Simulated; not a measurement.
# Tl₂O₃: field gradients at two levels of theory

Cell: a structure deposited in the COD whose atoms were relaxed with PBE, the cell held.

```cif
data_Tl2O3
_symmetry_space_group_name_H-M 'Ia-3'
_symmetry_Int_Tables_number 206
_cell_length_a 10.5363
_cell_length_b 10.5363
_cell_length_c 10.5363
_cell_angle_alpha 90.000
_cell_angle_beta 90.000
_cell_angle_gamma 90.000
loop_
_atom_site_label
_atom_site_type_symbol
_atom_site_symmetry_multiplicity
_atom_site_Wyckoff_symbol
_atom_site_fract_x
_atom_site_fract_y
_atom_site_fract_z
Tl1 Tl 24 d 0.4676 0.5000 0.7500
Tl13 Tl 8 b 0.2500 0.2500 0.2500
O O 48 e 0.3816 0.3900 0.1540
```

One atom of each set is listed; the run and its k-mesh use a cell of 40 atoms with edges of 9.12, 9.12, 9.12 Å.

First run. The numbers come from a DFT calculation (PBE, plane waves and PAW, scalar-relativistic, 420 eV cutoff, Γ-centred 5×5×5 k-points, Fermi–Dirac smearing 0.05 eV).

```json
{"site": "Tl1", "V_zz (10²¹ V/m²)": "10.50", "η": "0.89"}
{"site": "Tl13", "V_zz (10²¹ V/m²)": "16.98", "η": "0.00"}
{"site": "O", "V_zz (10²¹ V/m²)": "3.00", "η": "0.85"}
```

Second run. The same atoms and settings, except that the functional is r2SCAN and the cutoff is 500 eV.

Question: Given the first result, estimate the second.

Answer: 

```tsv
site	V_zz	η	change of V_zz
Tl1	10.59	0.85	+0.09
Tl13	16.76	0.00	-0.22
O	2.88	0.97	-0.12
```

The largest change of V_zz is on Tl13, from 16.98 to 16.76. In per cent, |V_zz| changes by -1 to +1 on Tl, -4 on O (all sites that start above 2).

The run finds no gap above 0.1 eV (a metal, or nearly one), so the gradients can move by 10 % or more with the k-mesh. Spin–orbit coupling is left out, which by the program's warning shifts gradients at and beside heavy atoms such as Tl by some per cent, and by up to a factor of two. Semilocal functionals make gaps too small and can close them, so the real compound need not be a metal.
For the first run: At this cell the PBE pressure is 8 GPa, so with PBE the cell would grow if it were relaxed.

Cost: of two timed runs behind this (inputs of 40 atoms), the shorter took 6.4 min of wall time and the longer 9.7 min, on one thread of Arm Neoverse V1. Launch command: `dft run input.yaml --threads 1 --pin off --max-ram 3072MiB --backend cpu --events-out ev --progress --plain --runs-dir out`. The hosts were shared, so the times are rough. The program was a development build.
